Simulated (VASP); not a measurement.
# TlBr (Fm-3m) in VASP: density of states with PBE+D3(BJ)

Aim: the density of states of TlBr with PBE+D3(BJ).

Everything below comes from runs of VASP 6.6.1. Logs are shortened: lines on timing, memory, paths and dates and some standing lists are left out, and cuts for length are marked.

## 1. The crystal as given

It takes space group Fm-3m (No. 225, cubic). Conventional cell: a = 6.778 Å, b = 6.778 Å, c = 6.778 Å, α = 90.00°, β = 90.00°, γ = 90.00°. Tl (site symmetry m-3m) is surrounded by 6 Br at 3.39 Å. Br (site symmetry m-3m) has 6 Tl at 3.39 Å as nearest neighbours.

The cell comes from a database or a generator and needn't be the stable form of this composition.

## 2. Density of states, PBE+D3(BJ)

POSCAR reads:

```
TlBr
1.0
    0.0000000000      3.3887568428      3.3887568428
    3.3887568428      0.0000000000      3.3887568428
    3.3887568428      3.3887568428      0.0000000000
Tl Br
1 1
Direct
    0.0000000000      0.0000000000      0.0000000000
    0.5000000000      0.5000000000      0.5000000000
```

INCAR.step1 reads:

```
  PREC = Accurate
  ENCUT = 520
  EDIFF = 1E-6
  ISMEAR = 0
  SIGMA = 0.02
  LREAL = False
  LASPH = True
  NELM = 100
  ALGO = Normal
  ISIF = 2
  LWAVE = False
  LCHARG = True
  GGA = PE
  IVDW = 12
  NBANDS = 17
```

KPOINTS.step1 reads:

```
regular mesh
0
Gamma
  8 8 8
```

INCAR.step2 reads:

```
  PREC = Accurate
  ENCUT = 520
  EDIFF = 1E-6
  ISMEAR = -5
  SIGMA = 0.02
  LREAL = False
  LASPH = True
  NELM = 100
  ALGO = Normal
  ISIF = 2
  LWAVE = False
  LCHARG = False
  GGA = PE
  IVDW = 12
  LORBIT = 11
  NBANDS = 17
  NEDOS = 1001
  ICHARG = 11
```

KPOINTS.step2 reads:

```
regular mesh
0
Gamma
  12 12 12
```

Potentials or basis: VASP PAW PBE potentials, release 64 (Tl_d, Br).

Command:

```
cat potpaw_PBE.64/Tl_d/POTCAR potpaw_PBE.64/Br/POTCAR > POTCAR
cp INCAR.step1 INCAR
cp KPOINTS.step1 KPOINTS
mpirun -np 1 vasp_std > vasp.out
cp INCAR.step2 INCAR
cp KPOINTS.step2 KPOINTS
mpirun -np 1 vasp_std > vasp.out
```

OUTCAR:

```text
PREC = Accurate
   ENCUT = 520
   EDIFF = 1E-6
   ISMEAR = -5
   LREAL = False
   LASPH = True
   NELM = 100
   ISIF = 2
   GGA = PE
   IVDW = 12
   LORBIT = 11
   ICHARG = 11
 IVDW          = 12

 ion  position               nearest neighbor table
   1  0.000  0.000  0.000-   2 3.39   2 3.39   2 3.39   2 3.39   2 3.39   2 3.39
   2  0.500  0.500  0.500-   1 3.39   1 3.39   1 3.39   1 3.39   1 3.39   1 3.39

  LATTYP: Found a face centered cubic cell.
 ALAT       =     6.7775136856

  Lattice vectors:

 A1 = (   0.0000000000,   3.3887568428,   3.3887568428)
 A2 = (   3.3887568428,   0.0000000000,   3.3887568428)
 A3 = (   3.3887568428,   3.3887568428,   0.0000000000)

Analysis of symmetry for initial positions (statically):
=====================================================================
 Subroutine PRICEL returns:
 Original cell was already a primitive cell.

 Routine SETGRP: Setting up the symmetry group for a
 face centered cubic supercell.

 Subroutine GETGRP returns: Found 48 space group operations
 (whereof 48 operations were pure point group operations)
 out of a pool of 48 trial point group operations.

The static configuration has the point symmetry O_h .

Analysis of symmetry for dynamics (positions and initial velocities):
=====================================================================
 Subroutine PRICEL returns:
 Original cell was already a primitive cell.

 Routine SETGRP: Setting up the symmetry group for a
 face centered cubic supercell.

 Subroutine GETGRP returns: Found 48 space group operations
 (whereof 48 operations were pure point group operations)
 out of a pool of 48 trial point group operations.

The dynamic configuration has the point symmetry O_h .

 Subroutine INISYM returns: Found 48 space group operations
 (whereof 48 operations are pure point group operations),
 and found     1 'primitive' translations

----------------------------------------------------------------------------------------

                                     Primitive cell

  volume of cell :      77.8308

  direct lattice vectors                    reciprocal lattice vectors
     0.000000000  3.388756843  3.388756843    -0.147546733  0.147546733  0.147546733
     3.388756843  0.000000000  3.388756843     0.147546733 -0.147546733  0.147546733
     3.388756843  3.388756843  0.000000000     0.147546733  0.147546733 -0.147546733

  length of vectors
     4.792425887  4.792425887  4.792425887     0.255558437  0.255558437  0.255558437

  position of ions in fractional coordinates (direct lattice)
     0.000000000  0.000000000  0.000000000
     0.500000000  0.500000000  0.500000000

  ion indices of the primitive-cell ions
   primitive index   ion index
                 1           1
                 2           2

----------------------------------------------------------------------------------------

 KPOINTS: regular mesh

Automatic generation of k-mesh.
 Grid dimensions read from file:
 generate k-points for:   12   12   12

 Generating k-lattice:

  Cartesian coordinates                     Fractional coordinates (reciprocal lattice)
    -0.012295561  0.012295561  0.012295561     0.083333333  0.000000000  0.000000000
     0.012295561 -0.012295561  0.012295561     0.000000000  0.083333333  0.000000000
     0.012295561  0.012295561 -0.012295561     0.000000000  0.000000000  0.083333333

  Length of vectors
     0.021296536  0.021296536  0.021296536

  Shift w.r.t. Gamma in fractional coordinates (k-lattice)
     0.000000000  0.000000000  0.000000000

 TETIRR: Found    247 inequivalent tetrahedra from    10368

 Subroutine IBZKPT returns following result:
 ===========================================

 Found     72 irreducible k-points:

 Following reciprocal coordinates:
            Coordinates               Weight
  0.000000  0.000000  0.000000      1.000000
  0.083333  0.000000  0.000000      8.000000
  0.166667  0.000000  0.000000      8.000000
  0.250000  0.000000  0.000000      8.000000
  0.333333  0.000000  0.000000      8.000000
  0.416667  0.000000  0.000000      8.000000
[... 16 lines left out ...]
  0.500000  0.166667  0.000000     24.000000
 -0.416667  0.166667  0.000000     24.000000
 [... further k-points ...]
   k-points           NKPTS =     72   k-points in BZ     NKDIM =     72   number of bands    NBANDS=     17
   number of dos      NEDOS =   1001   number of ions     NIONS =      2
   total plane-waves  NPLWV =  46656
   dimension x,y,z NGX =    36 NGY =   36 NGZ =   36
   dimension x,y,z NGXF=    72 NGYF=   72 NGZF=   72
   ions per type =               1   1
   NGX,Y,Z   is equivalent  to a cutoff of  12.49, 12.49, 12.49 a.u.
   NGXF,Y,Z  is equivalent  to a cutoff of  24.98, 24.98, 24.98 a.u.
 SYSTEM =  unknown system
   PREC   = accura    normal or accurate (medium, high low for compatibility)
   ISTART =      0    job   : 0-new  1-cont  2-samecut
   ICHARG =     11    charge: 1-file 2-atom 10-const
   ISPIN  =      1    spin polarized calculation?
   LNONCOLLINEAR =      F non collinear calculations
   LSORBIT =      F    spin-orbit coupling
   LASPH  =      T    aspherical Exc in radial PAW
   ENCUT  =  520.0 eV  38.22 Ry    6.18 a.u.   8.91  8.91  8.91*2*pi/ulx,y,z
   NELM   =    100;   NELMIN=  2; NELMDL=  0     # of ELM steps
   EDIFF  = 0.1E-05   stopping-criterion for ELM
   LREAL  =      F    real-space projection
   EDIFFG = 0.1E-04   stopping-criterion for IOM
   NSW    =      0    number of steps for IOM
   IBRION =     -1    ionic relax: 0-MD 1-quasi-New 2-CG
   NFREE  =      0    steps in history (QN), initial steepest desc. (CG)
   ISIF   =      2    stress and relaxation
   ISYM   =      2    0-nonsym 1-usesym 2-fastsym
   POTIM  = 0.5000    time-step for ionic-motion
   TEBEG  =    0.0;   TEEND  =   0.0 temperature during run
   PSTRESS=    0.0 pullay stress
   NELECT =      20.0000    total number of electrons
   NUPDOWN=      -1.0000    fix difference up-down
   EMIN   =  10.00;   EMAX   =-10.00  energy-range for DOS
   EFERMI =   0.00;   METHOD = LEGACY
   ISMEAR =    -5;   SIGMA  =   0.02  broadening in eV -4-tet -1-fermi 0-gaus
   EFERMI_NEDOS =   21; number of points for ismear=-14 and -15
   IALGO  =     38    algorithm
   IMIX   =      4    mixing-type and parameters
     AMIX     =   0.40;   BMIX     =  1.00
     AMIX_MAG =   1.60;   BMIX_MAG =  1.00
  volume/ion in A,a.u.               =      38.92       262.61
  Fermi-wavevector in a.u.,A,eV,Ry     =   1.040801  1.966829 14.738742  1.083267
  Thomas-Fermi vector in A             =   2.175393
   LORBIT       =     11    0 simple, 1 ext, 2 COOP (PROOUT), +10 PAW based schemes
   GGA     = PE    functional components
   LHFCALC =     F    Hartree Fock is set to
   AEXX    =    0.0000 exact exchange contribution
   IVDW    =    12    specifies the selected vdW correction
   LEPSILON=     F    determine dielectric tensor
   LRPA    =     F    only Hartree local field effects (RPA)
 non-spin polarized calculation
 Fermi weights with tetrahedron method with Bloechl corrections
  energy-cutoff  :      520.00
  volume of cell :       77.83
 maximum number of plane-waves:      2126

 number of electron      20.0000007 magnetization

 Free energy of the ion-electron system (eV)
  ---------------------------------------------------
  ext. energy  EPLUGINS =         0.00000000
  ---------------------------------------------------
  free energy    TOTEN  =        -5.63657260 eV

  energy without entropy =       -5.63657260  energy(sigma->0) =       -5.63657260

 E-fermi :   0.9229     XC(G=0):  -7.8433

 val. band max:        0.9216001010   @ k =   0.5000   0.0000   0.0000
 cond. band min:       3.2352963797   @ k =   0.5000   0.0000   0.0000
 fundamental gap:      2.3136962787
 Fermi energy:         0.9228761120

 k-point     1 :       0.0000    0.0000    0.0000
  band No.  band energies     occupation
      1     -12.6176      2.00000
      2      -9.0026      2.00000
      3      -9.0026      2.00000
      4      -9.0026      2.00000
      5      -8.9947      2.00000
      6      -8.9947      2.00000
[... 9 lines left out ...]
     16       9.1646      0.00000
     17       9.4037      0.00000

 k-point     2 :       0.0833    0.0000    0.0000
  band No.  band energies     occupation
      1     -12.6092      2.00000
      2      -9.0025      2.00000
      3      -9.0017      2.00000
      4      -9.0017      2.00000
      5      -8.9957      2.00000
      6      -8.9957      2.00000
[... 9 lines left out ...]
     16       9.2919      0.00000
     17       9.9595      0.00000

 k-point     3 :       0.1667    0.0000    0.0000
  band No.  band energies     occupation
      1     -12.5859      2.00000
      2      -9.0033      2.00000
      3      -9.0033      2.00000
      4      -9.0023      2.00000
      5      -8.9942      2.00000
      6      -8.9942      2.00000
[... 9 lines left out ...]
     16       9.6186      0.00000
     17      11.0244      0.00000

 k-point     4 :       0.2500    0.0000    0.0000
  band No.  band energies     occupation
      1     -12.5536      2.00000
      2      -9.0090      2.00000
      3      -9.0090      2.00000
      4      -9.0021      2.00000
      5      -8.9886      2.00000
      6      -8.9886      2.00000
[... 9 lines left out ...]
     16      10.1024      0.00000
     17      12.0890      0.00000
[... 343 lines left out ...]
      1     -12.5078      2.00000
      2      -9.0056      2.00000
      3      -9.0054      2.00000
      4      -8.9974      2.00000
      5      -8.9788      2.00000
      6      -8.9760      2.00000
[... 9 lines left out ...]
     16      12.0494      0.00000
     17      12.3499      0.00000

 k-point    23 :       0.5000    0.1667    0.0000
  band No.  band energies     occupation
      1     -12.4919      2.00000
      2      -9.0107      2.00000
      3      -9.0049      2.00000
      4      -8.9961      2.00000
      5      -8.9750      2.00000
      6      -8.9739      2.00000
[... 9 lines left out ...]
     16      12.1832      0.00000
     17      12.1952      0.00000

 k-point    24 :      -0.4167    0.1667    0.0000
  band No.  band energies     occupation
      1     -12.4886      2.00000
      2      -9.0142      2.00000
      3      -9.0045      2.00000
      4      -8.9961      2.00000
      5      -8.9773      2.00000
      6      -8.9711      2.00000
[... 9 lines left out ...]
     16      11.4531      0.00000
     17      12.5408      0.00000

 [... further k-points ...]

------------------------ aborting loop because EDIFF is reached ----------------------------------------

 Edisp (eV)   -0.48325

 E8    (eV) :    -0.2287

  FORCE on cell =-STRESS in cart. coord.  units (eV):
  Direction    XX          YY          ZZ          XY          YZ          ZX
  --------------------------------------------------------------------------------------
  -------------------------------------------------------------------------------------
  Total      -0.01568    -0.01568    -0.01568     0.00000     0.00000     0.00000
  in kB      -0.32275    -0.32275    -0.32275     0.00000     0.00000     0.00000
  external pressure =       -0.32 kB  Pullay stress =        0.00 kB

 VOLUME and BASIS-vectors are now :
 -----------------------------------------------------------------------------
  energy-cutoff  :      520.00
  volume of cell :       77.83
      direct lattice vectors                 reciprocal lattice vectors
     0.000000000  3.388756843  3.388756843    -0.147546733  0.147546733  0.147546733
     3.388756843  0.000000000  3.388756843     0.147546733 -0.147546733  0.147546733
     3.388756843  3.388756843  0.000000000     0.147546733  0.147546733 -0.147546733

 POSITION                                       TOTAL-FORCE (eV/Angst)
 -----------------------------------------------------------------------------------
      0.00000      0.00000      0.00000         0.000000     -0.000000      0.000000
      3.38876      3.38876      3.38876        -0.000000      0.000000     -0.000000
 -----------------------------------------------------------------------------------
    total drift:                               -0.000000      0.000000      0.000000

  FREE ENERGIE OF THE ION-ELECTRON SYSTEM (eV)
  ---------------------------------------------------
  free  energy   TOTEN  =        -6.1198191982 eV

  energy  without entropy=       -6.1198191982  energy(sigma->0) =       -6.11981920

 total charge

# of ion       s       p       d       tot
------------------------------------------
    1        1.315   0.122   9.666  11.104
    2        1.612   3.229   0.005   4.846
--------------------------------------------------
tot          2.927   3.351   9.671  15.950
```

Run time: 41 s. Hardware: 1 thread of Intel Xeon Platinum 8488C (Sapphire Rapids), shared host; peak memory 0.26 GiB.

What came out:

- Valence electrons inside the program's atomic spheres: Tl 11.10; Br 4.85
- Dispersion energy per atom: -0.242 eV

States per cell in windows of 1 eV (zero at the valence-band top; states under -8 eV left out):
| from (eV) | total | Br2_p | Tl1_p | Tl1_s | Br2_d | Tl1_d | Br2_s |
| --- | --- | --- | --- | --- | --- | --- | --- |
| -8.0 | 0.00 | 0.00 | 0.00 | 0.00 | 0.00 | 0.00 | 0.00 |
| -7.0 | 0.00 | 0.00 | 0.00 | 0.00 | 0.00 | 0.00 | 0.00 |
| -6.0 | 0.00 | 0.00 | 0.00 | 0.00 | 0.00 | 0.00 | 0.00 |
| -5.0 | 1.96 | 0.17 | 0.00 | 0.96 | 0.00 | 0.00 | 0.02 |
| -4.0 | 0.03 | 0.00 | 0.00 | 0.02 | 0.00 | 0.00 | 0.00 |
| -3.0 | 0.75 | 0.34 | 0.03 | 0.01 | 0.00 | 0.00 | 0.00 |
| -2.0 | 3.76 | 1.99 | 0.08 | 0.07 | 0.00 | 0.03 | 0.00 |
| -1.0 | 1.52 | 0.73 | 0.01 | 0.26 | 0.00 | 0.01 | 0.00 |
| 0.0 | 0.00 | 0.00 | 0.00 | 0.00 | 0.00 | 0.00 | 0.00 |
| 1.0 | 0.00 | 0.00 | 0.00 | 0.00 | 0.00 | 0.00 | 0.00 |
| 2.0 | 0.27 | 0.01 | 0.06 | 0.00 | 0.00 | 0.00 | 0.01 |
| 3.0 | 1.24 | 0.07 | 0.31 | 0.01 | 0.01 | 0.00 | 0.04 |
| 4.0 | 2.38 | 0.21 | 0.72 | 0.01 | 0.05 | 0.01 | 0.01 |
| 5.0 | 2.09 | 0.26 | 0.62 | 0.00 | 0.03 | 0.01 | 0.00 |
| 6.0 | 0.18 | 0.00 | 0.02 | 0.00 | 0.01 | 0.01 | 0.00 |
| 7.0 | 0.69 | 0.00 | 0.05 | 0.00 | 0.04 | 0.03 | 0.00 |

The run has no spin-orbit coupling, so splittings on Tl are missing.
